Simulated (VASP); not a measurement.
# C (Fd-3m) in VASP: notebook

The runs below take C through single point, with LDA.

All numbers are computed with VASP 6.6.1; they aren't measurements. Logs are shortened: lines on timing, memory, paths and dates and some standing lists are left out, and cuts for length are marked.

## 1. The undisturbed crystal

It takes space group Fd-3m (No. 227, cubic). Conventional cell: a = 3.567 Å, b = 3.567 Å, c = 3.567 Å, α = 90.00°, β = 90.00°, γ = 90.00°. Around C (site symmetry -43m) lie 4 C at 1.54 Å.

This isn't the form of C at room conditions, which is graphite.

## 2. Single point, LDA (grid = ENCUT=400 dk=0.9 cell=2x2x1 ISMEAR=0 SIGMA=0.05 LREAL=Auto EDIFF=1e-06)

INCAR

```
SYSTEM = C
PREC = Accurate ; ENCUT = 400
EDIFF = 1E-6 ; ISMEAR = 0
SIGMA = 0.05 ; LREAL = Auto
LASPH = .True. ; NELM = 120
ALGO = Fast ; ISIF = 2
LWAVE = .False. ; LCHARG = .False.
GGA = CA ; NBANDS = 24
```

KPOINTS

```
Automatic mesh
0
Gamma
  4 4 4
  0 0 0
```

POSCAR

```
C
1.0
    0.0000000000      3.5667400000      3.5667400000
    3.5667400000      0.0000000000      3.5667400000
    1.7833700000      1.7833700000      0.0000000000
C
8
Direct
    0.3750000000      0.3750000000      0.7500000000
    0.3750000000      0.8750000000      0.7500000000
    0.8750000000      0.3750000000      0.7500000000
    0.8750000000      0.8750000000      0.7500000000
    0.2500000000      0.2500000000      0.5000000000
    0.2500000000      0.7500000000      0.5000000000
    0.7500000000      0.2500000000      0.5000000000
    0.7500000000      0.7500000000      0.5000000000
```

Potentials or basis: VASP PAW LDA potentials, release 64 (C).

The run is started by

```
> cat potpaw_LDA.64/C/POTCAR > POTCAR
> mpirun -np 1 vasp_std > vasp.out
```

OUTCAR:

```text
SYSTEM = C
   PREC = Accurate
   ENCUT = 400
   EDIFF = 1E-6
   ISMEAR = 0
   LREAL = Auto
   LASPH = .True.
   NELM = 120
   ISIF = 2
   GGA = CA

 Found     21 irreducible k-points:

 Following reciprocal coordinates:
            Coordinates               Weight
  0.000000  0.000000  0.000000      1.000000
  0.250000  0.000000  0.000000      4.000000
  0.500000  0.000000  0.000000      2.000000
  0.250000  0.250000  0.000000      2.000000
  0.500000  0.250000  0.000000      4.000000
 -0.250000  0.250000  0.000000      2.000000
   k-points           NKPTS =     21   k-points in BZ     NKDIM =     21   number of bands    NBANDS=     24
   number of dos      NEDOS =    301   number of ions     NIONS =      8
   total plane-waves  NPLWV =  20736
   dimension x,y,z NGX =    36 NGY =   36 NGZ =   16
   dimension x,y,z NGXF=    72 NGYF=   72 NGZF=   32
   ions per type =               8
   NGX,Y,Z   is equivalent  to a cutoff of  11.86, 11.86, 10.55 a.u.
   NGXF,Y,Z  is equivalent  to a cutoff of  23.73, 23.73, 21.09 a.u.
 SYSTEM =  C
   PREC   = accura    normal or accurate (medium, high low for compatibility)
   ISTART =      0    job   : 0-new  1-cont  2-samecut
   ICHARG =      2    charge: 1-file 2-atom 10-const
   ISPIN  =      1    spin polarized calculation?
   LNONCOLLINEAR =      F non collinear calculations
   LSORBIT =      F    spin-orbit coupling
   LASPH  =      T    aspherical Exc in radial PAW
   ENCUT  =  400.0 eV  29.40 Ry    5.42 a.u.   8.23  8.23  4.11*2*pi/ulx,y,z
   NELM   =    120;   NELMIN=  2; NELMDL= -5     # of ELM steps
   EDIFF  = 0.1E-05   stopping-criterion for ELM
   LREAL  =      T    real-space projection
   EDIFFG = 0.1E-04   stopping-criterion for IOM
   NSW    =      0    number of steps for IOM
   IBRION =     -1    ionic relax: 0-MD 1-quasi-New 2-CG
   NFREE  =      0    steps in history (QN), initial steepest desc. (CG)
   ISIF   =      2    stress and relaxation
   ISYM   =      2    0-nonsym 1-usesym 2-fastsym
   POTIM  = 0.5000    time-step for ionic-motion
   TEBEG  =    0.0;   TEEND  =   0.0 temperature during run
   PSTRESS=    0.0 pullay stress
   NELECT =      32.0000    total number of electrons
   NUPDOWN=      -1.0000    fix difference up-down
   EMIN   =  10.00;   EMAX   =-10.00  energy-range for DOS
   EFERMI =   0.00;   METHOD = LEGACY
   ISMEAR =     0;   SIGMA  =   0.05  broadening in eV -4-tet -1-fermi 0-gaus
   EFERMI_NEDOS =   21; number of points for ismear=-14 and -15
   IALGO  =     68    algorithm
   IMIX   =      4    mixing-type and parameters
     AMIX     =   0.40;   BMIX     =  1.00
     AMIX_MAG =   1.60;   BMIX_MAG =  1.00
  volume/ion in A,a.u.               =       5.67        38.28
  Fermi-wavevector in a.u.,A,eV,Ry     =   1.457203  2.753714 28.891161  2.123440
  Thomas-Fermi vector in A             =   2.574032
   LORBIT       =      0    0 simple, 1 ext, 2 COOP (PROOUT), +10 PAW based schemes
   GGA     = CA    functional components
   LHFCALC =     F    Hartree Fock is set to
   AEXX    =    0.0000 exact exchange contribution
   IVDW    =     0    specifies the selected vdW correction
   LEPSILON=     F    determine dielectric tensor
   LRPA    =     F    only Hartree local field effects (RPA)
 non-spin polarized calculation
 RMM-DIIS sequential band-by-band and
 Gauss-broadening in eV      SIGMA  =   0.05
  energy-cutoff  :      400.00
  volume of cell :       45.37
 maximum number of plane-waves:       844
 NGX is ok and might be reduce to    36
   NGX = 17   NGY = 17   NGZ =  9

 number of electron      32.0000001 magnetization

 Free energy of the ion-electron system (eV)
  ---------------------------------------------------
  ext. energy  EPLUGINS =         0.00000000
  ---------------------------------------------------
  free energy    TOTEN  =       -80.90116014 eV

  energy without entropy =      -80.90116014  energy(sigma->0) =      -80.90116014

 E-fermi :  10.0197     XC(G=0): -13.4985

 val. band max:        9.7508764192   @ k =   0.0000   0.0000   0.0000
 cond. band min:      13.8263281793   @ k =   0.2500   0.2500   0.0000
 fundamental gap:      4.0754517601
 Fermi energy:        10.0196944164

 k-point     1 :       0.0000    0.0000    0.0000
  band No.  band energies     occupation
      1     -11.5952      2.00000
      2      -5.7551      2.00000
      3      -5.7551      2.00000
      4      -3.6334      2.00000
      5      -3.6334      2.00000
      6      -2.8872      2.00000
[... 16 lines left out ...]
     23      18.1177      0.00000
     24      18.1212      0.00000

 k-point     2 :       0.2500    0.0000    0.0000
  band No.  band energies     occupation
      1     -11.1633      2.00000
      2      -7.8079      2.00000
      3      -5.8395      2.00000
      4      -4.5769      2.00000
      5      -2.7829      2.00000
      6      -0.8797      2.00000
[... 16 lines left out ...]
     23      18.0515      0.00000
     24      18.0558      0.00000

 k-point     3 :       0.5000    0.0000    0.0000
  band No.  band energies     occupation
      1      -9.8804      2.00000
      2      -9.8804      2.00000
      3      -5.5601      2.00000
      4      -5.5601      2.00000
      5      -0.9700      2.00000
      6      -0.9700      2.00000
[... 16 lines left out ...]
     23      17.9240      0.00000
     24      17.9240      0.00000

 k-point     4 :       0.2500    0.2500    0.0000
  band No.  band energies     occupation
      1     -11.0196      2.00000
      2      -6.6306      2.00000
      3      -6.6306      2.00000
      4      -6.5430      2.00000
      5      -1.7595      2.00000
      6      -1.7595      2.00000
[... 16 lines left out ...]
     23      17.8861      0.00000
     24      18.8364      0.00000

 k-point     5 :       0.5000    0.2500    0.0000
  band No.  band energies     occupation
      1     -10.0208      2.00000
      2      -8.8977      2.00000
      3      -7.7813      2.00000
      4      -4.8408      2.00000
      5      -1.7950      2.00000
      6       2.0226      2.00000
[... 16 lines left out ...]
     23      19.1177      0.00000
     24      19.3281      0.00000

 k-point     6 :      -0.2500    0.2500    0.0000
  band No.  band energies     occupation
      1     -10.4479      2.00000
      2      -8.2064      2.00000
      3      -8.2064      2.00000
      4      -3.0430      2.00000
      5      -1.8605      2.00000
      6       0.3657      2.00000
[... 16 lines left out ...]
     23      19.7689      0.00000
     24      19.8212      0.00000

 [... further k-points ...]

------------------------ aborting loop because EDIFF is reached ----------------------------------------

  FORCE on cell =-STRESS in cart. coord.  units (eV):
  Direction    XX          YY          ZZ          XY          YZ          ZX
  --------------------------------------------------------------------------------------
  -------------------------------------------------------------------------------------
  Total       -4.2381193     -4.2381193     -4.5410973      0.2913919      0.0000000      0.0000000
  in kB     -149.6474796   -149.6474796   -160.3455960     10.2890133      0.0000000      0.0000000
  external PRESSURE =    -153.2135184 kB  Pullay stress =       0.0000000 kB

 VOLUME and BASIS-vectors are now :
 -----------------------------------------------------------------------------
  energy-cutoff  :      400.00
  volume of cell :       45.37
      direct lattice vectors                 reciprocal lattice vectors
     0.000000000  3.566740000  3.566740000    -0.140184034  0.140184034  0.140184034
     3.566740000  0.000000000  3.566740000     0.140184034 -0.140184034  0.140184034
     1.783370000  1.783370000  0.000000000     0.280368067  0.280368067 -0.280368067

 POSITION                                       TOTAL-FORCE (eV/Angst)
 -----------------------------------------------------------------------------------
      2.67505      2.67505      2.67505        -0.000000     -0.000000     -0.029364
      4.45843      2.67505      4.45843        -0.000000     -0.000000     -0.029364
      2.67505      4.45843      4.45843        -0.000000     -0.000000     -0.029364
      4.45843      4.45843      6.24179        -0.000000     -0.000000     -0.029364
      1.78337      1.78337      1.78337         0.000000      0.000000      0.029364
      3.56674      1.78337      3.56674         0.000000      0.000000      0.029364
      1.78337      3.56674      3.56674         0.000000      0.000000      0.029364
      3.56674      3.56674      5.35011         0.000000      0.000000      0.029364
 -----------------------------------------------------------------------------------
    total drift:                               -0.000000     -0.000000      0.000000

  FREE ENERGIE OF THE ION-ELECTRON SYSTEM (eV)
  ---------------------------------------------------
  free  energy   TOTEN  =       -80.9011601357 eV

  energy  without entropy=      -80.9011601357  energy(sigma->0) =      -80.90116014
```

It took 26 s on 1 thread of Intel Xeon Platinum 8488C (Sapphire Rapids), shared host; peak memory 0.13 GiB.

The run converged, but some of its settings lie outside the range that counts as converged, so its numbers aren't taken as properties of the crystal.

Results:

| Quantity | Value |
| --- | --- |
| Free energy | -80.9012 eV |
| Band gap on the k mesh | 4.08 eV |

Caveat: the k mesh is coarse (spacing up to 0.76 Å⁻¹), so the values aren't converged; the cutoff is under 1.25 times the usual one of these potentials, so pressure, stress and relaxed cells hold a basis-set (Pulay) error; the result breaks the symmetry of the cell; the run breaks the cell's symmetry a little.

## 3. Single point, LDA (grid = ENCUT=400 dk=0.6 cell=2x2x1 ISMEAR=0 SIGMA=0.05 LREAL=Auto EDIFF=1e-06)

INCAR is that of step 2.

KPOINTS

```
Automatic mesh
0
Gamma
  6 6 6
  0 0 0
```

POSCAR is that of step 2.

Potentials or basis: VASP PAW LDA potentials, release 64 (C).

The run is started by

```
> cat potpaw_LDA.64/C/POTCAR > POTCAR
> mpirun -np 1 vasp_std > vasp.out
```

Run time: 66 s. Hardware: 1 thread of Intel Xeon Platinum 8488C (Sapphire Rapids), shared host; peak memory 0.14 GiB.

The run converged, but some of its settings lie outside the range that counts as converged, so its numbers aren't taken as properties of the crystal.

What came out:

```
Free energy            : -80.9825 eV
Band gap on the k mesh : 4.11 eV
```

Caveat: the k mesh is coarse (spacing up to 0.51 Å⁻¹), so the values aren't converged; the cutoff is under 1.25 times the usual one of these potentials, so pressure, stress and relaxed cells hold a basis-set (Pulay) error; the run breaks the cell's symmetry a little.

## 4. For comparison

An earlier run on the cell as given: functional PBE; potentials or basis VASP PAW PBE potentials, release 64 (C); cutoff 520 eV; k mesh 13 × 13 × 13; occupations fermi-dirac, width 0.05 eV; no spin polarisation.

* Pressure: 2.5 GPa
* Band gap on the k mesh: 4.14 eV, indirect (least direct gap 5.59 eV)
